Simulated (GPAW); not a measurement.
Runs of GPAW 26.7.0 on Ge. The structure is cubic, space group Fd-3m (No. 227). The conventional cell has a = 5.658 Å, b = 5.658 Å, c = 5.658 Å, α = 90.00°, β = 90.00°, γ = 90.00°. Ge (site symmetry -43m) has 4 Ge at 2.45 Å as nearest neighbours. 

| task | level | potentials or basis | cell | k mesh | cutoff (eV) | smearing | kernel | eta | response ecut | domega0 | omega2 | grid spacing | other keys | mesh quality | gap on the mesh (eV) | pressure (GPa) |
| --- | --- | --- | --- | --- | --- | --- | --- | --- | --- | --- | --- | --- | --- | --- | --- | --- |
| energy-loss spectrum | BLYP | PAW data sets generated in the run's folder for this functional, pw | as given | 7 × 7 × 7 | 400 | fermi-dirac 0.05 eV | RPA | 0.3 eV | 30 eV | 0.2 eV | 5 eV | - | several, not listed | coarse | none | - |
| relaxation of cell and atoms | BLYP+D4 | PAW data sets generated in the run's folder for this functional, pw | relaxed | 8 × 8 × 8 | 600 | fermi-dirac 0.05 eV | - | - | - | - | - | - | - | not flagged | none | 0.2 |
| phonons | RPBE | the program's PAW data sets (release 1.2.1) made for this functional, lcao:dzp | atoms relaxed | 8 × 8 × 8 | - | fermi-dirac 0.05 eV | - | - | - | - | - | 0.16 Å | - | not flagged | 0.18 | - |
| optical spectrum | BLYP | PAW data sets generated in the run's folder for this functional, pw | as given | 7 × 7 × 7 | 400 | fermi-dirac 0.05 eV | RPA | 0.3 eV | 150 eV | 0.02 eV | 10 eV | - | several, not listed | coarse | none | - |
| single point | RPBE | the program's PAW data sets (release 1.2.1) made for this functional, pw | as given | 8 × 8 × 8 | 600 | gaussian 0.1 eV | - | - | - | - | - | - | - | not flagged | 0.20 | (a) |

Alike in all rows: no spin polarisation.

Problem. Estimate the missing entries.

Solution. (a) 5.7.

Caveats: some runs use coarse meshes; this crystal is a semiconductor, whose small gap the functional closes, so the metal is an error of the method (some runs); the highest transitions drop out of the frequency grid (some runs); the real-space grid changes only in steps as the cell moves (some runs); pairwise dispersion overbinds metals, which lowers pressure and volume (some runs); phonon bands are interpolated from a small supercell (some runs); the basis of atomic orbitals isn't converged, which shifts pressures, moduli and gaps (some runs).

A k mesh can miss the band edges, and the runs leave out spin-orbit coupling on Ge.

A gap of «none» marks a metal or a gap under the smearing width.

Runs at the PBE level aren't shown here.

Time and hardware: 5 timed runs behind this needed 10 s to 21 min of wall time each (median 29 s), on one thread of Arm Neoverse N1 or Arm Neoverse V1. For example: RPBE single point (2 atoms), 10 s; BLYP+D4 cell relaxation (2 atoms), 29 s; RPBE phonon run, 21 min. The times give a sense of scale, and aren't a controlled comparison. The hosts were shared with other jobs, which can slow a run.
